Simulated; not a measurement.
# ZrTiN2 (R-3m): equation of state

Aim: energy against volume of ZrTiN2 in PBEsol, for its equilibrium volume and stiffness.

Everything below comes from runs of the program. Logs are shortened: lines on timing, memory, paths and dates and some standing lists are left out, and cuts for length are marked.

### 1 Starting point

Symmetry: R-3m, No. 166, trigonal system. Conventional cell: a = 3.148 Å, b = 3.148 Å, c = 15.354 Å, α = 90.00°, β = 90.00°, γ = 120.00°. Zr (site symmetry -3m) has 6 N at 2.28 Å as nearest neighbours. Ti (site symmetry -3m) is surrounded by 6 N at 2.17 Å. Around N (site symmetry 3m) lie 3 Ti at 2.17 Å and 3 Zr at 2.28 Å.

The cell comes from a database or a generator and needn't be the stable form of this composition.

### 2 Equation of state, PBEsol

Potentials or basis: all-electron LAPW, scalar-relativistic.

This step only gathers the single runs of the series.

Results:

| Item | Value |
| --- | --- |
| Equilibrium volume | 10.55 Å³/atom |
| Bulk modulus at fixed shape and positions | 280 GPa |
| Pressure derivative of the bulk modulus | 4.3 |

Energy against volume, from the lowest point:
```csv
volume (Å³/atom),energy (meV/atom)
10.321,4.37
10.541,0.00
10.760,3.65
10.980,14.49
11.200,31.78
11.419,54.83
11.639,83.05
```

Caveat: the cell was scaled at fixed shape and fractional positions, which overstates the stiffness of a crystal with free parameters, most of all of layers and chains.

Cost: the PBEsol equation of state behind this (4 atoms in its input) took 3.9 min of wall time on 2 threads of Arm Neoverse V2. The host was shared with other jobs. The program was a development build.
